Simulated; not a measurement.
Space group R-3m:H (No. 166). a = 3.861 Å, b = 3.861 Å, c = 18.195 Å, α = 90.00°, β = 90.00°, γ = 120.00°
| atom | site | symmetry | x | y | z |
| --- | --- | --- | --- | --- | --- |
| Cd | 3a | -3m | 0.0000 | 0.0000 | 0.0000 |
| Cl | 6c | 3m | 0.3333 | 0.6667 | 0.9214 |

Equation of state of this CdCl2 structure (not necessarily the ground state), with shape and atoms relaxed at each volume where symmetry leaves them free. These are results of DFT r2SCAN, scalar-relativistic, plane waves, PAW, not measurements.

Plane waves to 500 eV, a k mesh through Γ of 9×9×9 on the computed 3-atom cell and Gaussian smearing (0.02 eV); no spin polarisation.

```
V (Å³/atom) E − E(largest V) (meV/atom) P (GPa) gap on mesh (eV)
     24.534                         2.62     1.10              4.17
     25.317                        -0.90     0.47              4.20
     26.100                        -1.92    -0.01              4.22
     26.883                        -1.36    -0.24              4.28
     27.666                         0.00    -0.33              4.32
```

Problem. Fit a third-order Birch–Murnaghan equation to E(V).

Solution. V0 = 26.15 Å³/atom, B0 = 10 GPa, B0' = 17.4. B0' is unusual or poorly fixed by this range.

 The cell holds layers, and where no dispersion correction was added their binding is poorly described.

Cost: 5 runs of about 4.2 core-minutes in all, on Intel Xeon Platinum 8559C (Emerald Rapids) (shared hosts).